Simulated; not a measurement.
(111) slab cut from the bulk of ZnS, 15 Å of vacuum:

```
CELL_PARAMETERS angstrom
3.78763 0.00000 0.00000
-1.89382 3.28018 0.00000
0.00000 0.00000 25.05091
ATOMIC_POSITIONS crystal
S 0.00000 0.00000 0.29939
Zn 0.33333 0.66667 0.33025
S 0.33333 0.66667 0.42284
Zn 0.66667 0.33333 0.45371
S 0.66667 0.33333 0.54629
Zn 0.00000 0.00000 0.57716
S 0.00000 0.00000 0.66975
Zn 0.33333 0.66667 0.70061
```

Method: DFT PBEsol, scalar-relativistic, plane waves, PAW. Cutoff 420 eV; k points 9×9×1 on the computed 8-atom cell (Γ-centred); Gaussian smearing, width 0.05 eV; no spin polarisation. The cell repeats along c with a dipole correction in the vacuum.

This base run converges in 15 iterations with a largest force of 0.920 eV/Å and a work function of 3.20 eV on the top face.

One setting at a time is then changed, some of them on purpose to poor values; changes count from the base run, energies are extrapolated to zero smearing, γ keeps the base's bulk energy, atoms stay where they are, and risky runs are capped at 50 to 100 iterations.

Q: What does each change do? isolated along c; no dipole correction, vacuum of 5 Å; at most 5 SCF iterations; the slab thickened to 12 atoms (same faces, atoms at the bulk's places); vacuum of 22 Å; cutoff 550 eV; k mesh 1×9×1; no dipole correction, vacuum of 15 Å.

A:
```csv
change,outcome,SCF iterations,ΔE (meV/atom),Δγ (J/m²),Δφ top (eV),largest force (eV/Å),largest change of a force (eV/Å)
isolated along c,converged with warnings,14,0.0,0.000,0.00,0.920,0.000
"no dipole correction, vacuum of 5 Å",converged,17,-35.8,-0.185,,1.169,0.249
at most 5 SCF iterations,not converged,5,,,,,
"the slab thickened to 12 atoms (same faces, atoms at the bulk's places)",converged with warnings,17,-85.0,+0.072,,0.653,
vacuum of 22 Å,converged with warnings,14,0.0,0.000,0.00,0.920,0.000
cutoff 550 eV,converged,14,-1.3,,0.00,0.920,0.001
k mesh 1×9×1,converged with warnings,14,+940.8,+4.853,,1.066,1.199
"no dipole correction, vacuum of 15 Å",converged,18,-5.8,-0.030,,0.974,0.054
```

 Spin polarisation was left out, and a magnetic state may lie lower.

Cost: 9 runs of about 4.3 core-minutes in all, on Arm Neoverse V2 (shared hosts).